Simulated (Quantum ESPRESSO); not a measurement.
## MnAu: band structure with PBEsol

MnAu:

```
Au Mn
1.0
     3.18872    0.00000    0.00000
     0.00000    3.18872    0.00000
     0.00000    0.00000    3.30986
Au Mn
1 1
Direct
  0.00000 0.00000 0.00000
  0.50000 0.50000 0.50000
```

The cell comes from a database or a generator and needn't be the stable form of this composition.

```
Program             : Quantum ESPRESSO 7.5
Task                : band structure
Functional          : PBEsol
Potentials or basis : GBRV 1.5 PBEsol
Cutoff              : 612 eV
Density cutoff      : 4898 eV
k mesh              : 8 × 8 × 8
Occupations         : fermi-dirac, width 0.05 eV
Spin                : collinear spin, ferromagnetic start
Starting moments    : [0.0, 4.0] μB
Mixing beta         : 0.3
Most SCF iterations : 120
SCF threshold       : 4e-10 Ry
```

```
Pressure                                              : -7.9 GPa
Band gap on the k mesh                                : none (metal or under the smearing width)
Net moment                                            : 4.14 μB per cell
Absolute moment                                       : 4.28 μB per cell
Site moments                                          : Au +0.08; Mn +3.96 μB
Valence electrons inside the program's atomic spheres : Au 9.15; Mn 13.60
```

Stress tensor (GPa, compression positive):
```
-7.74  0.00  0.00
 0.00 -7.74  0.00
 0.00  0.00 -8.22
```

Levels at the corners of the path, in eV from the Fermi level:
Spin up:
```tsv
point	band 12	band 13	band 14	band 15	band 16	band 17	band 18	band 19	band 20	band 21
Γ	-2.32	-1.58	-1.54	-1.54	5.31	6.40	6.40	10.96	12.92	13.30
X	-2.80	-2.67	-2.24	-2.06	-1.24	11.27	11.78	12.27	12.39	12.54
M	-1.90	-1.31	-1.31	-0.80	-0.80	2.51	5.06	12.26	12.26	12.30
Γ	-2.32	-1.58	-1.54	-1.54	5.31	6.40	6.40	10.96	12.92	13.30
Z	-2.66	-2.66	-2.51	-2.18	-1.52	11.93	11.93	12.18	13.01	13.12
R	-1.96	-1.35	-1.34	-1.02	-1.02	2.22	4.70	12.86	12.89	13.16
A	-2.90	-1.97	-1.88	3.07	5.26	5.27	5.27	5.50	6.60	6.60
Z	-2.66	-2.66	-2.51	-2.18	-1.52	11.93	11.93	12.18	13.01	13.12
X	-2.80	-2.67	-2.24	-2.06	-1.24	11.27	11.78	12.27	12.39	12.54
R	-1.96	-1.35	-1.34	-1.02	-1.02	2.22	4.70	12.86	12.89	13.16
M	-1.90	-1.31	-1.31	-0.80	-0.80	2.51	5.06	12.26	12.26	12.30
A	-2.90	-1.97	-1.88	3.07	5.26	5.27	5.27	5.50	6.60	6.60
```
Spin down:
```
point  band 7  band 8  band 9  band 10  band 11  band 12  band 13  band 14  band 15  band 16
    Γ   -5.82   -3.96   -3.96    -3.82     0.78     0.94     1.90     1.90     1.90     5.85
    X   -4.57   -4.40   -3.85    -3.69    -1.96     0.09     0.51     0.72     1.47     2.49
    M   -4.82   -4.82   -2.89    -1.26    -0.38    -0.38     1.34     1.91     1.91     2.23
    Γ   -5.82   -3.96   -3.96    -3.82     0.78     0.94     1.90     1.90     1.90     5.85
    Z   -4.36   -4.36   -4.05    -3.61    -2.42     0.02     0.74     0.74     1.55     2.22
    R   -4.65   -4.59   -3.05    -1.55    -0.62    -0.59     1.10     1.90     1.94     2.15
    A   -5.53   -3.02   -2.86    -1.19    -1.12    -1.12     2.16     2.26     3.05     6.73
    Z   -4.36   -4.36   -4.05    -3.61    -2.42     0.02     0.74     0.74     1.55     2.22
    X   -4.57   -4.40   -3.85    -3.69    -1.96     0.09     0.51     0.72     1.47     2.49
    R   -4.65   -4.59   -3.05    -1.55    -0.62    -0.59     1.10     1.90     1.94     2.15
    M   -4.82   -4.82   -2.89    -1.26    -0.38    -0.38     1.34     1.91     1.91     2.23
    A   -5.53   -3.02   -2.86    -1.19    -1.12    -1.12     2.16     2.26     3.05     6.73
```

Run time: 62 s on 2 MPI ranks on Arm Neoverse V2, with other jobs on the host, peak memory 0.34 GiB a rank.

Caveat: some levels on the path didn't converge; spin-orbit coupling is left out, which moves the levels of the heavy elements.
